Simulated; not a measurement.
Set up this calculation, as the native input.

```yaml
Task: relaxation of cell and atoms
Functional: PBEsol
Potentials_or_basis: all-electron LAPW, scalar-relativistic
Basis_error_allowed: 0.002 eV/atom
k_mesh: 6 × 6 × 6
Occupations: fermi-dirac, width 0.05 eV
Spin: no spin polarisation
Target_pressure: 30 GPa
```

Crystal: K2Se.

```
Se K
1.0
     0.00000    3.83800    3.83800
     3.83800    0.00000    3.83800
     3.83800    3.83800    0.00000
Se K
1 2
Cartesian
  0.0000 0.0000 0.0000
  5.7570 5.7570 5.7570
  1.9190 1.9190 1.9190
```

These files were run (other wordings do the same):

input.yaml

```yaml
crystal:
  lattice:
    - [0.0, 3.838, 3.838]
    - [3.838, 0.0, 3.838]
    - [3.838, 3.838, 0.0]
  atoms:
    - { symbol: Se, position: [0.0, 0.0, 0.0] }
    - { symbol: K, position: [0.75, 0.75, 0.75] }
    - { symbol: K, position: [0.25, 0.25, 0.25] }
kpoints:
  mp_grid: { grid: [6, 6, 6] }
scf:
  occupations: { method: fermi_dirac, width: 0.05 }
hamiltonian:
  xc: pbesol
  pseudopotentials: { kind: all_electron, lapw: { basis_error: 0.002 } }
output:
  forces: true
  stress: true
relax:
  f_tol: 0.01
  max_steps: 60
  cell: { p_target: 30 }
```

Potentials or basis: all-electron LAPW, scalar-relativistic.

Run with:

```console
$ dft run input.yaml --threads 2 --pin off --max-ram 8192MiB --backend cpu --events-out ev --progress --plain --runs-dir out
```

Results of the run:

```
Relaxed volume                                         : 21.53 Å³/atom
Relaxed cell                                           : a = 4.503 Å, b = 4.503 Å, c = 4.503 Å, α = 60.00°, β = 60.00°, γ = 60.00°
Space group after relaxing (to 0.05 Å)                 : Fm-3m (No. 225)
Energy change on relaxing (the enthalpy is what falls) : +884.3 meV/atom
Ionic steps                                            : 8
Pressure after relaxing                                : 30.0 GPa
Band gap on the k mesh                                 : 2.67 eV
```

Caveat: the volume moved by over 15 %.

It took 15 s on 2 threads of Intel(R) Xeon(R) Platinum 8375C CPU @ 2.90GHz (Ice Lake), on a shared host, peak memory 0.32 GiB.
